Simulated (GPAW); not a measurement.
A run of GPAW 26.7.0 is set up as follows.

The input run.py:

```python
from ase import Atoms
from ase.calculators.mixing import SumCalculator
from ase.filters import FrechetCellFilter
from ase.io import write
from ase.optimize import BFGS
from dftd4.ase import DFTD4
from gpaw import GPAW, PW

atoms = Atoms(['Zr', 'C'],
              cell=[[0.0, 2.365, 2.365],
                    [2.365, 0.0, 2.365],
                    [2.365, 2.365, 0.0]],
              scaled_positions=[[0.5, 0.5, 0.5],
                                [0.0, 0.0, 0.0]],
              pbc=True)

calc = GPAW(mode=PW(800),
            xc='revPBE',
            kpts={'size': (10, 10, 10), 'gamma': True},
            occupations={'name': 'fermi-dirac', 'width': 0.05},
            nbands=18,
            convergence={'density': 1e-05, 'forces': 0.0001},
            maxiter=150,
            txt='gpaw.txt')
atoms.calc = SumCalculator([calc, DFTD4(method='revpbe')])
opt = BFGS(FrechetCellFilter(atoms), trajectory='relax.traj', logfile='-')
done = opt.run(fmax=0.02, steps=60)
calc.write('gs.gpw')
write('result.traj', atoms)
print('Converged:', done)
print('Cell:', atoms.cell.cellpar().round(4))
print('Volume:', round(atoms.get_volume(), 4))
print(atoms.get_scaled_positions().round(5))
```

Potentials or basis: the program's PAW data sets (release 1.2.1) made for this functional, pw.

Command:

```console
$ OMP_NUM_THREADS=1 python run.py
```

(1) Predict the band gap on the k mesh.

(2) Estimate the relaxed cell.

(3) Predict the relaxed volume.

Results:

(1) none (metal or under the smearing width).

(2) a = 3.305 Å, b = 3.305 Å, c = 3.305 Å, α = 60.00°, β = 60.00°, γ = 60.00°.

(3) 12.77 Å³/atom.

Caveat: the real-space grid changes only in steps as the cell moves; pairwise dispersion overbinds metals, which lowers pressure and volume.

The revPBE+D4 cell relaxation behind this (2 atoms in its input) took 2 min of wall time on one thread of Arm Neoverse V2. The host was shared with other jobs, which can slow a run.
